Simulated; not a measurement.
**SnSb: strain and displacement**

```
Sn Sb
1.0
     2.15341    1.24327    3.57375
    -2.15341    1.24327    3.57375
     0.00000   -2.48655    3.57375
Sn Sb
1 1
Direct
  0.00000 0.00000 0.00000
  0.50000 0.50000 0.50000
```

Atoms are numbered in the order listed.

Conventional cell: a = 4.307 Å, b = 4.307 Å, c = 10.721 Å, α = 90.00°, β = 90.00°, γ = 120.00°. Sn (atom 1) is surrounded by 6 Sb at 3.06 Å. Around Sb (atom 2) lie 6 Sn at 3.06 Å.

The cell is COD entry 9013158, as deposited and not checked against the literature; nothing was relaxed. It is an old determination, and later ones may differ.

No spin–orbit coupling, which matters for the heavy atoms here.

The calculation used DFT, PBE, all-electron LAPW, scalar-relativistic.

The runs use a Γ-centred 12×12×12 k mesh, Fermi–Dirac smearing of 0.05 eV, basis error target 0.5 meV/atom, no spin polarisation.

The unchanged cell is at 1.76 GPa, so energy changes include a term −P ΔV where the volume moves.

In a metal, stresses and small energies carry noise from the k mesh.

x, y and z are the Cartesian axes of the cell as listed; fractional coordinates follow a strain, and an engineering shear is twice the off-diagonal strain component.

Question: With this change (x and y strained by -1 %, z held), what becomes of the energy and stress?

Answer: Energy change +9 meV/atom; stress change (xx, yy, zz, yz, xz, xy) 1.36, 1.36, 1.04, 0.00, 0.00, 0.00 GPa, compression positive.

Of two timed runs behind this (inputs of 2 atoms), the shorter took 56 s of wall time and the longer 71 s, on one thread of Intel Xeon Platinum 8175M (Skylake/Cascade Lake), where recorded. Some hosts were shared, and the program was a development build.
